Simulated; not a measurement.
## KNi2S2

Level of theory: DFT, PBE, scalar-relativistic, collinear spin; plane waves to 420 eV with PAW datasets, 10×10×10 k-mesh, Gaussian smearing of 0.05 eV. The datasets are the program's generated set soft_2.

```
CELL_PARAMETERS angstrom
-1.91226 1.91226 6.30814
1.91226 -1.91226 6.30814
1.91226 1.91226 -6.30814
ATOMIC_POSITIONS crystal
K 0.00000 0.00000 0.00000
Ni 0.75000 0.25000 0.50000
Ni 0.25000 0.75000 0.50000
S 0.34571 0.34571 0.00000
S 0.65429 0.65429 0.00000
```

The chain of runs began from a cell as deposited in COD, expanded in volume.

Magnetic state: ferromagnetic, site spin moments Ni 0.40; S 0.08 μB.

The run above is the reference. The same cell was run again with other input settings; several of them aren't fit for production, so the rows show the settings' effect and aren't properties of the material.

| keys changed | outcome | ΔE (meV/atom) | P (GPa) | gap on the mesh (eV) | cell moment (μB) | largest force component (eV/Å) | SCF iterations | rough core-seconds | new warnings |
| --- | --- | --- | --- | --- | --- | --- | --- | --- | --- |
| none (reference) | converged | 0.0 | 0.0 | metal | 1.11 | 0.003 | – | – | – |
| hamiltonian.hubbard: {"sites": [{"species": "Ni", "l": "d", "u_eff": 3.0}], "double_counting": "amf"} | converged | – | 1.3 | metal | 1.54 | 0.061 | 20 | 110 | filled band counts differ across k points |
| basis.xc_grid: 4 | converged | 0.0 | 0.0 | metal | 1.11 | 0.003 | 13 | 80 | – |
| scf.initial_density.chi_scale: 0.0 | converged | 0.0 | 0.0 | metal | 1.11 | 0.003 | 15 | 50 | – |

ΔE is the energy with the smearing extrapolated to zero. It is left out where the change alters the Hamiltonian or the spin treatment. The varied runs start from atomic densities (corrected by the program's trained start where that serves), with the default search for lower states unless a row changes it, while the reference went on from a saved state, so a magnet may end in another state whatever the setting.

(1) What happens with these changes: hamiltonian.dispersion: "d3bj"; scf.initial_density.chi_scale: 0.3?

(2) What happens with these changes: kpoints.mp_grid.grid: [10, 10, 10] → [15, 15, 15]; scf.initial_density.chi_scale: 0.0?

Answers:

(1) outcome converged, P (GPa) -2.6, gap on the mesh (eV) metal, cell moment (μB) 1.11, largest force component (eV/Å) 0.029, SCF iterations 17, rough core-seconds 60.

(2) outcome converged, ΔE (meV/atom) 0.3, P (GPa) -0.1, gap on the mesh (eV) metal, cell moment (μB) 0.98, largest force component (eV/Å) 0.019, SCF iterations 17, rough core-seconds 240.

The pair part of a dispersion correction pulls inward (a three-body part mostly pushes out), and in metals and ionic crystals with large ions it often overbinds.

4 further runs (cut off, refused for memory, with changed atoms or starts, or in doubt) are left out.

Of the reference: The run wasn't fully tested for a lower electronic state. Site moments are of spin, integrated over atomic spheres.

Hardware for the timed runs behind this: 4 threads of Arm Neoverse V2. The hosts were shared, and the program was a development build.
